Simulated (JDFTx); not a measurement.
SnS, 4 atoms in the cell. It takes space group Cmcm (No. 63, orthorhombic). The conventional cell has a = 4.148 Å, b = 11.480 Å, c = 4.177 Å, α = 90.00°, β = 90.00°, γ = 90.00°. Around Sn (site symmetry m2m) lie 5 S at 2.63 to 2.96 Å. S (site symmetry m2m) is surrounded by 5 Sn at 2.63 to 2.96 Å. Measurements of this composition are mostly on another form, of space group No. 62.

```yaml
Program: JDFTx 1.7.0 (patched build)
Task: relaxation of cell and atoms
Functional: LDA
Potentials_or_basis: PseudoDojo-SR-LDA-0.4.1-standard
Cutoff: 980 eV
Density_cutoff: 7837 eV
k_mesh: 3 × 3 × 3
Occupations: fermi-dirac, width 0.05 eV
Spin: no spin polarisation
Bands: 27
Density_cutoff_over_wavefunction_cutoff: 8
Max_SCF_steps: 100
SCF_threshold_on_the_energy: 1e-09 Ha
Solver_of_the_electrons: scf
Further_solve_for_the_empty_bands: no
```

Potentials or basis: PseudoDojo-SR-LDA-0.4.1-standard.

Launch:

```bash
$ jdftx -c 1 -i SnS.in -o SnS.out
```

Hardware: 1 thread of Arm Neoverse V1 (shared host).

Problem. How long does it take, and how much memory?

Solution. Run time: 10 min on 1 thread of Arm Neoverse V1, on a shared host, peak memory 0.24 GiB. Counts: scf iterations 130, bands 27, k points 8, plane waves 6923, ion steps 10.
